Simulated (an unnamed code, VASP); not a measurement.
# CdSe (Cadmoselite): VASP beside the unnamed code

```
Cd Se
1.0
     4.30101    0.00000    0.00000
    -2.15050    3.72478    0.00000
     0.00000    0.00000    7.02209
Cd Se
2 2
Direct
  0.33333 0.66667 0.00469
  0.66667 0.33333 0.50469
  0.33333 0.66667 0.38031
  0.66667 0.33333 0.88031
```

Alike in both runs: functional PBEsol; k mesh 9 × 9 × 6; occupations gaussian, width 0.02 eV; no spin polarisation.

The unnamed code relaxed the structure, and its values are those at the end. VASP's run is a single point on that final structure, the one shown.

|  | VASP | unnamed code |
| --- | --- | --- |
| version | VASP 6.6.1 | unnamed code |
| potentials or method | VASP PAW PBE potentials, release 64 (Cd, Se) | scalar-relativistic, plane waves, PAW |
| plane-wave cutoff (eV) | 520 | 420 |
| valence electrons in the cell | 36 | 72 |

```csv
,VASP,unnamed code,unnamed code less VASP
gap on the k mesh at the Fermi level (eV),0.54,0.54,-0.001
least direct gap on the mesh (eV),0.54,0.54,-0.001
pressure (GPa),0.4,0.0,-0.34
```

The two sets of potentials don't hold the same shells in valence.

Caveats: the PAW data sets were made with another functional, which shifts forces and pressure a little (VASP). PBEsol gaps usually lie below the measured ones, often by a third to a half.

Cost of the runs:

- unnamed code: 28 s of wall time on 4 threads of an Arm Neoverse V1, started by `dft run input.yaml --threads 4 --pin off --max-ram 10240MiB --backend cpu --events-out ev --progress --plain --runs-dir out`.

Each time is that of a single run on a host shared with other jobs, which can slow it. The unnamed code's time covers its whole relaxation, of 5 steps. The unnamed code was a development build. These times show the scale of the cost.
